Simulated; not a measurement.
# Defect calculation, host GaAs

All numbers below come from DFT PBEsol, scalar-relativistic, plane waves, PAW. Run with 420 eV cutoff, 3×3×3 k-mesh, Gaussian smearing of 0.02 eV, collinear spin in charge 0 alone.

Host crystal, relaxed:

```cif
data_structure
_symmetry_space_group_name_H-M 'P 1'
_symmetry_Int_Tables_number 1
_cell_length_a 4.0008
_cell_length_b 4.0008
_cell_length_c 4.0008
_cell_angle_alpha 60.000
_cell_angle_beta 60.000
_cell_angle_gamma 60.000
_cell_volume 45.28
loop_
_atom_site_label
_atom_site_type_symbol
_atom_site_fract_x
_atom_site_fract_y
_atom_site_fract_z
_atom_site_occupancy
Ga1 Ga 0.00000 0.00000 0.00000 1
As1 As 0.75000 0.75000 0.75000 1
```

Supercell of 32 atoms, rows in host cell vectors: -1 -1 3; -1 -1 -1; 3 -1 -1. Atoms relax at the host's cell from a start displaced at random by 0.06 Å near the defect, so other minima may exist. The cell is small, so energies carry finite-size errors of tenths of an eV. The host's Kohn–Sham gap is 0.43 eV. Atoms are taken from and returned to the elements' standard states. Charged cells are corrected for image charges with the computed static dielectric tensor (mean 16.2) and aligned with the host's potential at far atoms (alignment terms reach 0.13 eV; the program doubts the alignment in some charges, where it is up to 0.13 eV). No band-filling term is added, and the Fermi level counts from the host's valence band top.

Starting moments were lost in some runs.

The defect is a foreign atom on an As site at (0.750, 0.750, 0.750) of the host cell.

```json
{"charge": "0", "E_f at the valence band top (eV)": "1.50", "over the neutral state (eV)": "0.00", "moment (μB)": "0.00", "largest move (Å)": "0.10", "atoms near the site": "4 Ga at 2.55 Å"}
{"charge": "-1", "E_f at the valence band top (eV)": "1.80", "over the neutral state (eV)": "0.31", "moment (μB)": "0.00", "largest move (Å)": "0.08", "atoms near the site": "4 Ga at 2.53 Å"}
```

Among the charges computed the stable one is 0 at the valence band top, changing to -1 at 0.31 eV. In charge 0 the cell has partly filled bands: a level of the defect may be part filled, the carrier may sit in the host's bands, or levels may cross between the k points, so transitions that involve it are doubtful. Without the alignment that the program doubts, the level (0/-1) would lie at 0.44 eV, outside the gap, so these runs don't decide whether the defect changes charge there.

Question: Which element is it? Judge by the nearest distance in charge 0 and covalent radii.
A. Cl
B. F
C. W
D. Nb
E. Sn

Answer: E. The nearest neighbour is Ga at 2.55 Å, and the summed covalent radii with Ga are 2.24 Å for Cl, 1.79 Å for F, 2.86 Å for Nb, 2.61 Å for Sn, 2.84 Å for W, so Sn fits best. Bonds can miss such sums by a tenth of an ångström or more.

Cost: 3 runs of about 2.2 core-hours in all, on Intel Xeon Processor @ 2.10GHz (Emerald Rapids) (shared hosts).